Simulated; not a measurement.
Working through a dry run that shows the plan of K2LiAsF6, space group Fm-3m

Program: the DFT code, driven from Python.

At the Python prompt:
```pycon
>>> import dft
>>> import numpy as np
>>> CUTOFF_EV = 470
>>> KMESH = (4, 4, 4)
>>> FUNCTIONAL = 'PBEsol'
>>> vectors = np.array([
...     [0.0, 4.172401, 4.172401],
...     [4.172401, 0.0, 4.172401],
...     [4.172401, 4.172401, 0.0],
... ])
>>> xtal = (
...     dft.Lattice.of(vectors)
...     .atom('K', (0.75, 0.75, 0.75))
...     .atom('K', (0.25, 0.25, 0.25))
...     .atom('Li', (0.5, 0.5, 0.5))
...     .atom('As', (0.0, 0.0, 0.0))
...     .atom('F', (0.75166, 0.24834, 0.24834))
...     .atom('F', (0.24834, 0.24834, 0.75166))
...     .atom('F', (0.24834, 0.75166, 0.75166))
...     .atom('F', (0.24834, 0.75166, 0.24834))
...     .atom('F', (0.75166, 0.24834, 0.75166))
...     .atom('F', (0.75166, 0.75166, 0.24834))
... )
>>> [site.symbol for site in xtal.resolved().sites]
['K', 'K', 'Li', 'As', 'F', 'F', 'F', 'F', 'F', 'F']
>>> calc = (
...     xtal.calculation()
...     .pseudopotentials('paw')
...     .occupations(dft.OccupationsMethod.FIXED)
...     .basis(CUTOFF_EV)
...     .kpoints(*KMESH)
...     .functional(FUNCTIONAL)
... )
>>> session = calc.session()
>>> print('features:', ', '.join(session.active_features))
features: AnyPaw, Paw, PbeFamilyXc, StepOccupations
>>> print('SCF threshold (eV):', session.dr2_threshold)
SCF threshold (eV): 1e-07
>>> planned = session.plan(dry_run=True)
>>> told = planned.describe()
>>> for name in ('ecut_ev', 'ecutrho_ev', 'n_bands', 'nominal_top_band', 'n_pw_range', 'fft_dense', 'fft_smooth', 'n_sym_ops', 'cell_volume_ang3'):
...     print(f'{name:18s} {told[name]}')
...
ecut_ev            470.0
ecutrho_ev         1880.0
n_bands            49
nominal_top_band   39
n_pw_range         [3338, 3383]
fft_dense          [45, 45, 45]
fft_smooth         [45, 45, 45]
n_sym_ops          48
cell_volume_ang3   145.27407475640356
>>> for notice in planned.prep()['deck_notices']:
...     print('resolved:', notice['kind'])
...
resolved: cutoff_auto_derived
resolved: n_bands_auto_derived
resolved: mixing_algorithm_auto_resolved
resolved: check_enabled
```

The structure comes from a database and needn't be a stable phase.

Run time: the run behind this (10 atoms in its input) took 0.7 s of wall time on one thread of Arm Neoverse V2. The host was shared with other jobs. The program was a development build.
